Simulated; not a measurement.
The following input was run with an electronic-structure code.

```yaml
crystal:
  lattice:
    - [3.7817041746, -0.0500473353, -0.1330498615]
    - [-1.9341943511, 3.3501037679, 0.2661055774]
    - [-0.1356346368, 0.2349329736, 3.8675057669]
  atoms:
    - { symbol: "Y", position: [0.0220652993, 0.0110326497, 0.0] }
    - { symbol: H, position: [0.3112152661, 0.655607638, 0.0] }
    - { symbol: Se, position: [0.6667194346, 0.3333597123, 0.5] }
basis:
  ecutwfc: 420
kpoints:
  mp_grid: { grid: [9, 9, 8] }
hamiltonian:
  xc: pbesol
scf:
  occupations: { method: gaussian, width: 0.02 }
output:
  forces: true
  stress: true
  eigenvalues: true
```

Launched with
```bash
dft run input.yaml --threads 1 --pin off --max-ram 1331MiB --backend cpu --events-out ev --progress --plain --runs-dir out
```

All numbers below come from DFT PBEsol, scalar-relativistic, plane waves, PAW.

Part of what the program printed, abridged:

```
Warning: 1 symmetry operations that the atoms keep within the bar at which the run's group was sought (crystal.symmetry.tolerance 1.0e-5, or twice it) were not taken beside the 1 unitary ones that the detection took (of a slab, those that keep its plane). ...
Pseudopotentials: kind: paw
Pseudopotential: Y, paw, valence charge 11, recommended cutoff 420 eV (normal)
Pseudopotential: H, paw, valence charge 1, recommended cutoff 420 eV (normal)
Pseudopotential: Se, paw, valence charge 16, recommended cutoff 420 eV (normal)
Functional definition: PBEsol
Crystal: 3 atoms, lattice volume = 48.389 Å³
Basis set: ecut = 420 eV, 953 PW (Γ), exchange–correlation on 54×54×54 points (8 copies of the dense FFT grid, shifted against one another)
Bands: 18, of which v1, the nominal top of the filled ones, is band 14 counted from 1 (13 counted from 0)
Symmetry: 1 space group operations
Space group: P1 (ITA 1), of the structure as read, at distance tolerance 3.6e-5 Å
k-points: 325 of 648 (time reversal used)
Initial density: superposition of atomic densities (neutral atoms: chi_scale 0, normalization atom), corrected by the library's trained network
Initial wavefunctions: pseudopotential atomic-orbital guess
Functional: x = pbesol(κ = 0.804, μ = 0.12345679), c = pbesol(β = 0.046)
SCF iter   1: F=—  HF=-9239.273861 eV  |F-HF|=—  |Δ(HF+E_count)|=         —  Δρ=6.78e-3  dr2=2.22e-2  ethr=1.77e-3  ⟨swp⟩=6.0  Hψ=26958  notcnv=0
SCF iter   2: F=—  HF=-9239.268143 eV  |F-HF|=—  |Δ(HF+E_count)|=   5.72e-3  Δρ=2.17e-3  dr2=1.45e-3  ethr=7.93e-5  ⟨swp⟩=2.0  Hψ=10963  notcnv=0
SCF iter   3: F=—  HF=-9239.268083 eV  |F-HF|=—  |Δ(HF+E_count)|=   6.05e-5  Δρ=9.80e-4  dr2=2.59e-4  ethr=5.19e-6  ⟨swp⟩=2.5  Hψ=10440  notcnv=0
SCF iter   4: F=—  HF=-9239.268145 eV  |F-HF|=—  |Δ(HF+E_count)|=   6.22e-5  Δρ=2.94e-4  dr2=1.39e-5  ethr=9.24e-7  ⟨swp⟩=2.0  Hψ=7472  notcnv=0
SCF iter   5: F=—  HF=-9239.268158 eV  |F-HF|=—  |Δ(HF+E_count)|=   1.30e-5  Δρ=3.36e-5  dr2=2.12e-7  ethr=4.98e-8  ⟨swp⟩=3.0  Hψ=10224  notcnv=0
SCF iter   6: F=-9239.268158 eV  HF=-9239.268158 eV  |F-HF|=2.48e-9  |Δ(HF+E_count)|=   1.40e-7  Δρ=6.07e-6  dr2=6.30e-9  ethr=3.57e-10  ⟨swp⟩=5.0  Hψ=25883  notcnv=0
SCF 1 converged in 6 iterations: F = -9239.268158 eV  dr2 = 6.30e-9
SCF converged after 6 iterations
Free energy (F): -9239.268158 eV
Harris-Foulkes:  -9239.268158 eV  (|F-HF|=2.48e-9)
Internal energy: -9239.268158 eV  (E = F + TS)
E sigma→0 (E₀):  -9239.268158 eV
Fermi energy:    11.357235 eV
--- Per-component energies (eV) ---
  E_band       = -432.426562
  E_kinetic    = 441.459625
  E_local      = -2867.064606  (includes V_loc(G=0)·N_el)
  E_nonlocal   = -540.975095
  E_hartree    = 1341.265812
  E_xc         = -287.163712
  E_vxc        = -312.174267  (∫ρ·V_xc dr)
  E_paw        = -4641.138839  (= ΣΔE_a)
  E_vpaw       = 163.799190  (= ΣTr[D̂ρ^β])
  E_aug_tail   = -0.001718  (compensation charges beyond the density's cutoff)
  E_ewald      = -2686.806849
  E_core_change = 1.157223  (= ΣΔE_core)
  E_smearing   =  0.000000  (= −TS)
--- Forces (eV/Å), atoms counted from 1 ---
  atom   1  Y     -0.45995502    -0.26554984    -0.00002273
  atom   2  H      0.35042689     0.20233134     0.00000242
  atom   3  Se     0.10952640     0.06321960     0.00001174
--- Stress (GPa, compression-positive) ---
        1.518330       0.657046       4.212061
        0.657046       0.760527      -7.295953
        4.212061      -7.295953       2.383509
  P = ⅓ Tr σ = 1.5541 GPa (15.541 kbar)
--- Band table (eV; the first three rows and the last of 325) ---
  k-point 0: bands = ["-36.2981", "-36.2947", "-36.2901", "-36.2661", "-36.2657", "-31.0653", "-11.1152", "-11.0091", "-11.0035", "-2.5589", "7.1993", "8.7426", "9.2353", "9.3789", "12.0899", "14.2401", "14.3811", "15.2581"]
  k-point 1: bands = ["-36.2980", "-36.2947", "-36.2900", "-36.2661", "-36.2657", "-31.0638", "-11.1546", "-11.0064", "-11.0020", "-2.4343", "6.5845", "8.9920", "9.2587", "9.6653", "12.3469", "13.6765", "13.9029", "15.5097"]
  k-point 2: bands = ["-36.2979", "-36.2948", "-36.2900", "-36.2661", "-36.2657", "-31.0602", "-11.2471", "-10.9999", "-10.9982", "-2.1149", "5.5534", "9.2648", "9.3662", "10.1765", "12.8234", "13.0787", "13.5078", "15.1842"]
  k-point 324: bands = ["-36.2979", "-36.2949", "-36.2899", "-36.2658", "-36.2655", "-31.0390", "-11.3358", "-11.1014", "-11.0859", "-1.5978", "5.6435", "8.0192", "8.4997", "9.0241", "13.2200", "14.0709", "15.6464", "15.8847"]
```

The calculation finished and met its thresholds.

Timing: the PBEsol single point behind this (3 atoms in its input) took 40 s of wall time on one thread (processor not recorded). The program was a development build.
